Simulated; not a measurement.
²H fingerprints of the forms of H₄NF

Level of theory: DFT, PBE, plane waves and PAW, scalar-relativistic, 420 eV cutoff. Q(²H) = 2.858 mb, I = 1. The cells come from the COD and the Materials Project (computed, not necessarily observed phases), with the atoms as given or relaxed (PBE, cell held). Calculated pressures reach 4 GPa in size and forces 0.3 eV/Å in them. Spin–orbit coupling is left out.

Q: Rank the structures by their largest ²H |C_Q|, smallest first.
A. R3c, 48 atoms in the cell run; H sites: (1) 1 N at 1.03 Å; also 1 F at 1.80 Å. (2) 1 N at 1.04 Å; also 1 F at 1.64 Å. (3) 1 N at 1.04 Å; also 1 F at 1.72 Å. (4) 1 N at 1.04 Å; also 1 F at 1.72 Å. (5) 1 N at 1.04 Å; also 1 F at 1.68 Å. (6) 1 N at 1.04 Å; also 1 F at 1.65 Å.
B. P6_3mc, 12 atoms in the cell run; H sites: (1) 1 N at 1.05 Å; also 1 F at 1.64 Å. (2) 1 N at 1.05 Å; also 1 F at 1.66 Å.

A: B (0.160 MHz), A (0.190 MHz).

Run times: of two timed runs behind this (inputs of 12 to 48 atoms), the shorter needed 13 s of wall time and the longer 33 s, on one thread of Arm Neoverse V2 or Intel Xeon Platinum 8488C (Sapphire Rapids). The hosts were shared, and the program was a development build.
